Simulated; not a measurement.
Runs of the program on Hf. It takes space group P6_3/mmc (No. 194, hexagonal). Conventional cell: a = 3.197 Å, b = 3.197 Å, c = 5.058 Å, α = 90.00°, β = 90.00°, γ = 120.00°. Hf (site symmetry -6m2) is surrounded by 12 Hf at 3.13 to 3.20 Å.

| task | level | cell | k mesh | cutoff (eV) | pressure (GPa) | relaxed volume (Å³/atom) |
| --- | --- | --- | --- | --- | --- | --- |
| relaxation of cell and atoms | revPBE+D3(BJ) | relaxed | 10 × 10 × 5 | - | 0.0 | 21.72 |
| relaxation of cell and atoms | BLYP+D4 | relaxed | 10 × 10 × 5 | - | 0.0 | (b) |
| band structure | r2SCAN | as given | 10 × 10 × 5 | 213 | -0.3 | - |
| elastic constants | PBEsol | as given | 7 × 7 × 4 | 230 | -3.5 | - |
| relaxation of cell and atoms | RPBE+D3(BJ) | relaxed | 10 × 10 × 5 | - | 0.0 | (a) |

Alike in all rows: potentials or basis all-electron LAPW, scalar-relativistic; no spin polarisation; smearing fermi-dirac 0.05 eV; basis error allowed 0.001 eV/atom.

Problem. Fill in the values left out.

Solution. (a) 18.11; (b) 22.52.

Caveats: the k mesh is thin for a metal, which can move the energy by tens of meV per atom (some runs); a metal's response needs a denser mesh (some runs); the cell is more than 3 GPa from zero pressure, which shifts response properties (some runs); elastic constants of metals need much finer meshes, so these are rough (some runs); the volume moved by over 15 % (some runs); the volume moved by -19 % from the deposited cell, more than functionals usually miss (some runs).

Wall time of the runs with 2 atoms in the input: r2SCAN band structure, 31 s; BLYP+D4 cell relaxation, 45 s; revPBE+D3(BJ) cell relaxation, 52 s; RPBE+D3(BJ) cell relaxation, 62 s; PBEsol elastic-constant run, 2 min. They ran on one thread of Arm Neoverse V1. This isn't a like-for-like benchmark. The hosts were shared with other jobs. The program was a development build.
